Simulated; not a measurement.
# Which way does Na2S + K2Te ⇌ Na2Te + K2S run?

Plane-wave DFT with scalar-relativistic PAW potentials, cutoff 420 eV, Γ-centred meshes chosen by cell and gap, Gaussian smearing with energies taken to zero width. Every cell was relaxed (cell and atoms) in a run of its own, within the symmetry of its start. Functional: PBEsol.

Total energies hold large constants for each element; a whole number of eV per atom of each element is taken off below, which cancels in a balanced reaction.

```csv
compound,lowest structure computed,structures tried,V (Å³/atom),gap on mesh (eV),"E (eV per formula unit, common shift removed)"
Na2S,Fm-3m,1,22.90,2.43,-2.8458
K2Te,Fm-3m,1,44.11,2.17,-2.5764
Na2Te,Fm-3m,1,31.59,2.03,-1.9608
K2S,Fm-3m,1,32.90,2.35,-3.1889
```

**Question.** Work out the reaction energy at 0 K.

**Answer.** ΔE = E(Na2Te) + E(K2S) − E(Na2S) − E(K2Te) = 0.273 eV, or 26 kJ per mole of reaction (45 meV/atom). The left side is lower: Na takes S and K takes Te. The smaller cation ends with the smaller anion, the pairing that gives the greater sum of ionic lattice energies, which go as 1/(r₊ + r₋). All four are computed as solids; where they are solids at ordinary conditions entropy changes little. A lower structure that wasn't tried would shift the value, and mixed crystals may lie lower than either side.

Spin-orbit coupling is left out, which matters for the bands of heavy elements.

Run times: 4 timed runs behind this (PBEsol cell relaxation; inputs of 3 atoms) took 2.7 to 7.2 s of wall time each, on 1 to 4 threads of Arm Neoverse V2 or Intel Xeon Platinum 8259CL (Skylake/Cascade Lake), where recorded. Launch command of the longest: `dft run input.yaml --threads 4 --pin off --max-ram 11264MiB --backend cpu --events-out ev --progress --plain --runs-dir out`. Some hosts were shared with other jobs. The program was a development build.
